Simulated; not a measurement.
# Band topology of PtSeS with spin–orbit coupling (computed with an electronic-structure code)

Space group P3m1 (No. 156), 3 atoms in the cell of the first input below: a = 3.673 Å, b = 3.673 Å, c = 5.455 Å, α = 90.00°, β = 90.00°, γ = 120.00°.

The structure comes from the Materials Project database of computed cells (whether it is a measured phase wasn't checked), with its volume kept and shape and atoms relaxed; such computed volumes mostly lie a few per cent over measured ones, and more in layered crystals (pressure 0.7 GPa with this functional, without spin–orbit coupling). Functional: PBE.

Input:

```yaml
crystal:
  lattice:
    - [3.6729396947, 0.0, 0.0]
    - [-1.8364698473, 3.1808590822, 0.0]
    - [0.0, 0.0, 5.4546122552]
  atoms:
    - { symbol: Pt, position: [0.3333333333, 0.6666666667, 0.0078486145] }
    - { symbol: S, position: [0.6666666667, 0.3333333333, 0.2272262557] }
    - { symbol: Se, position: [0.0, 0.0, 0.7649251298] }
basis:
  ecutwfc: 420
  ecutrho_ratio: 4
kpoints:
  mp_grid: { grid: [6, 6, 4] }
hamiltonian:
  xc: pbe
scf:
  occupations: { method: gaussian, width: 0.05 }
output:
  forces: true
  stress: true
  eigenvalues: true
  populations: true
  topological_invariants: true
magnetization:
  noncollinear: true
  spin_orbit: true
```

```bash
dft run input.yaml --threads 4 --pin off --max-ram 9216MiB --backend cpu --events-out ev --progress --plain --runs-dir out
```

Time: 30 s on 4 threads of AMD EPYC 9R45 96-Core Processor (Zen 5) (shared host), peak memory 1.1 GiB.

Without spin–orbit coupling the gap on a 10×10×6 mesh is 0.50 eV. With it, in a separate run (self-consistent on 8×8×6, bands on 14×14×8), a gap of 0.48 eV parts the filled from the empty bands, against 0.52 eV on its self-consistent mesh (a gap on a mesh is an upper bound, as the edges may lie between its points, so gaps on unlike meshes don't measure the coupling's effect alone). The indices are those of the lowest 40 bands, and their direct separation from the next band is open. They come from Wilson loops on the time-reversal planes.

Task: The cell is scaled in volume by 0.96 and 1.05 with the atoms carried along. Do the indices change?

Result: No.

```tsv
volume ratio	pressure with spin–orbit coupling (GPa)	smallest direct separation sampled (eV)	at k	separation	Z2
0.96	6.0	0.712	0.01 0.25 0.26	open	(0;000)
1.00	0.8	0.682	0.01 0.25 0.26	open	(0;000)
1.05	-4.2	0.647	0.01 0.25 0.26	open	(0;000)
```

Caveats: Kohn–Sham gaps are too small; Z2 indices don't see topology that rests on crystal symmetry, and an even number of inversions cancels; atoms feel forces of up to 0.55 eV/Å at volume ratio 1.05; atoms feel forces of up to 0.61 eV/Å at volume ratio 0.96.

PtSeS stays in the trivial Z2 class at all three volumes, and the smallest direct separation, though it narrows steadily from 0.712 to 0.647 eV on expansion, stays far from closing. Heavy Pt and Se bring strong spin–orbit coupling, but that alone doesn't make a topological insulator: it must also reorder states across the gap an odd number of times.

In the usual ionic picture, octahedral Pt(IV) is low-spin d6, with filled t2g-like states and empty eg-like states that are σ-antibonding with chalcogen p. Shorter Pt–S and Pt–Se bonds push these empty states up, which probably explains the wider separation under compression. Closer layers would usually act the other way, by broadening the chalcogen pz bands, so the trend suggests that bonding within the layer prevails at this k-point. The direct separation needn't follow the fundamental gap, which may be indirect. Since the scaling changes both kinds of contact together, the result doesn't carry over to compression along the stacking axis alone.
